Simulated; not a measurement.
Runs of the program on EuN. Symmetry: Fm-3m, No. 225, cubic system. The conventional cell has a = 5.014 Å, b = 5.014 Å, c = 5.014 Å, α = 90.00°, β = 90.00°, γ = 90.00°. Eu (site symmetry m-3m) has 6 N at 2.51 Å as nearest neighbours. N (site symmetry m-3m) has 6 Eu at 2.51 Å as nearest neighbours.

```tsv
task	level	spin	U	cutoff (eV)	hubbard projectors	double counting	gap on the mesh (eV)	pressure (GPa)	moment (μB)
projected density of states	r2SCAN+U	collinear, ferromagnetic start	Eu f U = 8 eV	500	ortho-atomic (the default)	fll (the default)	none	12.6	6.00
projected density of states	r2SCAN	collinear, ferromagnetic start	-	500	-	-	none	(a)	6.00
single point	PBE	off	-	420	-	-	none	-9.0	-
single point	PBE	collinear, random start	-	420	-	-	none	2.0	6.00
single point	PBE	collinear, ferromagnetic start	-	420	-	-	none	2.0	6.00
```

Alike in all rows: potentials or basis built-in PAW; cell as given; k mesh 9 × 9 × 9; smearing fermi-dirac 0.05 eV.

Question: Fill in the values left out.

Answer: (a) 2.1.

Caveats: spin-orbit coupling is left out, which moves the levels of the heavy elements (some runs); a cell with one magnetic atom can't hold antiferromagnetic order, which such compounds often take (some runs); without U or exact exchange the f levels are misplaced, which can close gaps and shift moments and volumes (some runs); the magnetic or orbital state may not be the lowest (some runs); the PAW data sets come from PBE, with cores solved anew for the run's functional, which leaves a small shift of forces and pressure (some runs); the density of states is complete only up to the lowest level of the last band computed (some runs).

A k mesh can miss the band edges, and the runs leave out spin-orbit coupling on Eu.

A gap of «none» marks a metal or a gap under the smearing width.

Cost: 5 timed runs behind this (inputs of 2 atoms) took 0.97 to 40 s of wall time each (median 4.1 s), on 2 threads of Arm Neoverse V1. Launch command: `dft run input.yaml --threads 2 --pin off --max-ram 5632MiB --backend cpu --events-out ev --progress --plain --runs-dir out`. The hosts were shared, so the times are rough. The program was a development build.
